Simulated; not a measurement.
Computed with DFT PBE, scalar-relativistic, plane waves, PAW. Settings: cutoff 420 eV, Γ-centred meshes spaced at most about 0.3 Å⁻¹, and about 0.25 Å⁻¹ or finer for metals (2π included), Gaussian smearing. No spin polarisation.

These are static total energies at zero pressure.

Two forms of Hf2S were relaxed alike.

A.

```xyz
6
Lattice="3.3880 0.0000 0.0000 -1.6940 2.9341 0.0000 0.0000 0.0000 11.8045" Properties=species:S:1:pos:R:3 pbc="T T T"
Hf    1.6940    0.9780   10.6167
Hf    0.0000    1.9561    4.7145
Hf    1.6940    0.9780    7.0901
Hf    0.0000    1.9561    1.1878
S     0.0000    0.0000    8.8534
S     0.0000    0.0000    2.9511
```

B.

```xyz
3
Lattice="3.2197 0.0000 0.0000 -1.6098 2.7883 0.0000 0.0000 0.0000 6.6869" Properties=species:S:1:pos:R:3 pbc="T T T"
Hf    1.6098    0.9294    4.8943
Hf    1.6098    0.9294    1.7926
S     0.0000    0.0000    0.0000
```

Question: Which form is favoured at zero pressure, and by what margin per atom?

Answer: A is lower, by 0.37 eV/atom. A has space group P6_3/mmc (No. 194), 19.6 Å³/atom and no gap on its mesh; B has space group P-6m2 (No. 187), 20.0 Å³/atom and no gap. Counting S atoms around Hf (those within 1.25 times the shortest such distance or 1.15 times the sum of covalent radii), A and B both have Hf 3. Origin: A, reached from a Materials Project cell; B, invented. Checks on A: no imaginary mode at Γ (other wave vectors untested).

Spin–orbit coupling, which can matter for Hf, is left out. Cells relaxed within their symmetry can be saddle points.
